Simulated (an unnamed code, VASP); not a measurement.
# Two plane-wave programs on BeSe

File INCAR:

```
PREC = Accurate ; ENCUT = 520
EDIFF = 1E-7 ; ISMEAR = -1
SIGMA = 0.05 ; LREAL = False
LASPH = True ; NELM = 80
ALGO = Normal ; ISIF = 2
LWAVE = False ; LCHARG = False
GGA = PE ; NBANDS = 11
```

The input KPOINTS:

```
regular mesh
0
Gamma
  9 9 9
```

File POSCAR:

```
BeSe
1.0
    0.0000000000      2.5350000000      2.5350000000
    2.5350000000      0.0000000000      2.5350000000
    2.5350000000      2.5350000000      0.0000000000
Se Be
1 1
Direct
    0.7471330000      0.7640250000      0.7361420000
    0.0007970000     -0.0062730000     -0.0013930000
```

input.yaml

```yaml
crystal:
  lattice:
    - [0.0, 2.535, 2.535]
    - [2.535, 0.0, 2.535]
    - [2.535, 2.535, 0.0]
  atoms:
    - { symbol: Se, position: [0.747133, 0.764025, 0.736142] }
    - { symbol: Be, position: [0.000797, -0.006273, -0.001393] }
hamiltonian:
  xc: pbe
  pseudopotentials: { kind: paw }
kpoints:
  mp_grid: { grid: [9, 9, 9] }
scf:
  occupations: { method: fermi_dirac, width: 0.05 }
output:
  forces: true
  stress: true
  eigenvalues: true
```

Change from the starting cell: atoms moved at random, drawn with an rms of 0.05 Å.

Alike in both runs: task single point; functional PBE; k mesh 9 × 9 × 9; occupations fermi-dirac, width 0.05 eV; no spin polarisation.

|  | VASP | unnamed code |
| --- | --- | --- |
| version | VASP 6.6.1 | unnamed code |
| potentials or method | VASP PAW PBE potentials, release 64 (Se, Be) | unnamed-code PAW |
| plane-wave cutoff (eV) | 520 | 420 |
| valence electrons in the cell | 8 | 18 |

The unnamed code gave:

```
gap on the k mesh at the Fermi level (eV)       : 2.38
least direct gap on the mesh (eV)               : 4.45
pressure (GPa)                                  : 5.5
largest component of the traceless stress (GPa) : 1.11
rms of the force components (eV/Å)              : 0.280
```

Task: Which values does VASP return?

Result: gap on the k mesh at the Fermi level (eV): 2.37; least direct gap on the mesh (eV): 4.45; pressure (GPa): 5.7; largest component of the traceless stress (GPa): 1.14; rms of the force components (eV/Å): 0.283.

Atom by atom the forces differ by 0.002 eV/Å (rms over components). With one functional, cell and mesh, what is left measures potentials, basis and numerics. The two sets of potentials don't hold the same shells in valence.

Caveats: an odd mesh through Γ misses points on the zone boundary, where band edges often lie (VASP); odd divisions of the mesh miss points on the zone boundary, where band edges often lie, so the gap on the mesh can be too wide (unnamed code).

Cost of the runs:

|  | VASP | unnamed code |
| --- | --- | --- |
| wall time | not given | 7.1 s |
| run on | 1 core | 2 threads |
| processor | Intel Xeon Platinum 8375C (Ice Lake) | Arm Neoverse V1 |
| launch command | `mpirun -np 1 vasp_std > vasp.out` | `dft run input.yaml --threads 2 --pin off --max-ram 5120MiB --backend cpu --events-out ev --progress --plain --runs-dir out` |

Each time is that of a single run on a host shared with other jobs, which can slow it. A run may also have computed things that aren't shown. The unnamed code was a development build. These times show the scale of the cost.
